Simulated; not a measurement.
## HfTe2 under changes of volume

One of the cells (32.358 Å³/atom); the others are scaled copies at fixed shape and fractional positions:

```
Hf Te
1.0
     3.99240    0.00000    0.00000
    -1.99620    3.45752    0.00000
     0.00000    0.00000    7.03236
Hf Te
1 2
Direct
  0.00000 0.00000 0.00000
  0.66667 0.33333 0.75270
  0.33333 0.66667 0.24730
```

The cell is a database's computed one.

| Item | Value |
| --- | --- |
| Program | unnamed code |
| Functional | PBE |
| Dispersion | D4 |
| Potentials or basis | built-in PAW |
| Cutoff | 420 eV (not typed: the program's choice for these potentials) |
| k mesh | 8 × 8 × 4 |
| Occupations | fermi-dirac, width 0.05 eV |
| Spin | no spin polarisation |

| volume (Å³/atom) | energy over the lowest point (meV/atom) | pressure (GPa) | largest force (eV/Å) |
| --- | --- | --- | --- |
| 30.416 | ? | ? | ? |
| 31.063 | 3.21 | 1.5 | 0.672 |
| 31.711 | 0.00 | 0.1 | 0.439 |
| 32.358 | 2.00 | -1.1 | 0.222 |
| 33.005 | 8.70 | -2.2 | 0.019 |
| 33.652 | 19.61 | -3.2 | 0.170 |
| 34.299 | 34.30 | -4.1 | 0.348 |

What does the run at 30.416 Å³/atom give?

Energy over the lowest point 12.16 meV/atom; pressure 3.0 GPa; largest force 0.922 eV/Å.

Worked out: A Birch-Murnaghan fit of order 3 (a polynomial in V^(-2/3)) to the other rows has its minimum at 31.77 Å³/atom with B0 = V·E''(V) = 63 GPa and B' = 4.3 at fixed shape and positions, which overstates the stiffness. It gives 12.23 meV/atom at 30.416 Å³/atom, against the run's 12.16, and -dE/dV = 3.0 GPa, against 3.0.

Energies are extrapolated to zero smearing.

Cost: 7 timed runs behind this (PBE+D4 single point; inputs of 3 atoms) took 2.6 to 3.6 s of wall time each (median 2.9 s), on 2 threads of Arm Neoverse V2. Launch command: `dft run input.yaml --threads 2 --pin off --max-ram 5120MiB --backend cpu --events-out ev --progress --plain --runs-dir out`. The hosts were shared, so the times are rough. The program was a development build.
